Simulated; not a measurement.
Wanted: the native input for a run.

```yaml
Task: single point
Functional: PBEsol
Potentials_or_basis: all-electron PAW datasets made for the crystal
Cutoff: 320 eV (chosen from the basis error)
k_mesh: 6 × 6 × 6
Occupations: fermi-dirac, width 0.05 eV
Spin: no spin polarisation
```

BaO:

```
Ba O
1.0
     0.00000    2.75000    2.75000
     2.75000    0.00000    2.75000
     2.75000    2.75000    0.00000
Ba O
1 1
Direct
  0.00000 0.00000 0.00000
  0.50000 0.50000 0.50000
```

These files were run (other wordings do the same):

input.yaml

```yaml
crystal:
  lattice:
    - [0.0, 2.75, 2.75]
    - [2.75, 0.0, 2.75]
    - [2.75, 2.75, 0.0]
  atoms:
    - { symbol: Ba, position: [0.0, 0.0, 0.0] }
    - { symbol: O, position: [0.5, 0.5, 0.5] }
kpoints:
  mp_grid: { grid: [6, 6, 6] }
scf:
  occupations: { method: fermi_dirac, width: 0.05 }
hamiltonian:
  xc: pbesol
  pseudopotentials: { kind: all_electron, datasets: crystal }
output:
  forces: true
  stress: true
  eigenvalues: true
```

Potentials or basis: all-electron PAW datasets made for the crystal.

The run is started by

```console
$ dft run input.yaml --threads 2 --pin off --max-ram 8192MiB --backend cpu --events-out ev --progress --plain --runs-dir out
```

It gave:

```yaml
Pressure: -0.4 GPa
Band_gap_on_the_k_mesh: 1.86 eV, direct
```

Caveat: spin-orbit coupling is left out, which moves the levels of the heavy elements.

It took 1.9 s on 2 threads of Arm Neoverse V2, with other jobs on the host, peak memory 0.33 GiB.
